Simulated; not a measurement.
## A vibration from a frozen displacement in CaF2

These are results of DFT PBE, scalar-relativistic, plane waves, PAW, not measurements. The runs took a 420 eV cutoff, a Γ-centred 6×6×8 mesh and Gaussian smearing (0.05 eV). No spin polarisation. Energies are free energies at this smearing, counted from the undisturbed cell; pressure is positive in compression.

Zero of the scan (as given, not relaxed at this level; it stands at -0.2 GPa; this form isn't the usual structure):

```
Ca F
1.0
     3.74957    0.00000    0.00000
     0.00000    3.74957    0.00000
     0.00000    0.00000    3.02289
Ca F
1 2
Direct
  0.00000 0.00000 0.50000
  0.00000 0.50000 0.00000
  0.50000 0.00000 0.00000
```

Every F atom is moved by x along the Cartesian unit vector (1.000, 0.000, 0.000); the cell and all other atoms stay fixed. The cell's volume is 42.50 Å³; the moved atoms weigh 37.997 u together and the others 40.078 u. Some rows repeat others by symmetry and weren't run.

```csv
x (Å),ΔE (meV/cell),total force on the moved atoms along the move (eV/Å),pressure (GPa)
-0.2000,51.19,0.5570,1.0256
-0.1750,38.38,0.4691,0.7375
-0.1500,27.68,0.3883,0.4899
-0.1250,18.92,0.3139,0.2819
-0.1000,11.94,0.2446,0.1127
-0.0750,6.65,0.1797,-0.0184
-0.0500,2.93,0.1181,-0.1117
-0.0250,0.73,0.0584,-0.1674
0.0000,0.00,0.0000,-0.1858
0.0250,0.73,-0.0584,-0.1674
0.0500,2.93,-0.1181,-0.1117
0.0750,6.65,-0.1797,-0.0184
0.1000,11.94,-0.2446,0.1127
0.1250,18.92,-0.3139,0.2819
0.1500,27.68,-0.3883,0.4899
0.1750,38.38,-0.4691,0.7375
0.2000,51.19,-0.5570,1.0256
```

**Question.** What frequency belongs to this motion?

**Answer.** The force constant is k = −dF/dx = 2.336 eV/Å², from the parabola through x = -0.0250, 0 and 0.0250. In every cell the moved atoms swing against the rest, so the mass is μ = m₁m₂/(m₁ + m₂) = 19.505 u, and ν̃ = 521.5 cm⁻¹ × √(|k|/μ) = 180 cm⁻¹. The pattern needn't be a normal mode: ν̃² is then a weighted mean of the squared nonzero frequencies at the zone centre of this cell, taken without macroscopic field, so it lies between the lowest and the highest of them.

**Question.** How far does the harmonic law reach?

**Answer.** At x = -0.200 Å, kx²/2 = 46.72 meV against the computed 51.19 meV (+9.6 %): the well stiffens in this direction at large amplitude.

**Question.** The pressure changes with x². What does that say about the frequency under compression?

**Answer.** With E = k(V)x²/2, k ∝ V^(−2γ) and x scaling with the cell as V^(1/3), P − P0 = −∂E/∂V = (2γ − 2/3) ΔE/V. At x = 0.0500 Å, V(P − P0) = 42.50 × 0.07409 / 160.2 eV = 19.65 meV and ΔE = 2.93 meV, so γ = 1/3 + V(P − P0)/(2ΔE) = 3.68. This is the Grüneisen parameter of the motion under uniform scaling of the cell: shrinking the cell evenly by 1 % in volume raises the frequency by about 3.68 %.

The displacement meets a restoring force throughout the scan, and the well is stiffer than harmonic at its ends. The two fluorines respond differently: one moves within the rectangle of its nearest Ca atoms, compressing some Ca–F contacts and stretching others, while the other moves out of its rectangle, where contact lengths change only at second order. The first probably supplies most of the restoring force, though the summed force can't confirm this split.

In a largely ionic solid, such a polar motion is held by short-range repulsion and softened by the long-range dipolar interaction. Repulsion grows much faster as the ions approach, so the difference between the two rises steeply on compression. This probably explains the large Grüneisen parameter of 3.68, and the same steep repulsion the stiffening at large amplitude.

The value of 180 cm⁻¹ describes this imposed pattern and shouldn't be assigned to the infrared band of ordinary fluorite. Nor does its positive curvature establish dynamical stability, since a stiff in-plane contribution could mask a soft or unstable out-of-plane one.

Run times: 9 of the runs behind this (PBE single point; inputs of 3 atoms) took 1.8 to 6 s of wall time each (median 4.7 s), on one thread (processor not recorded). The program was a development build.
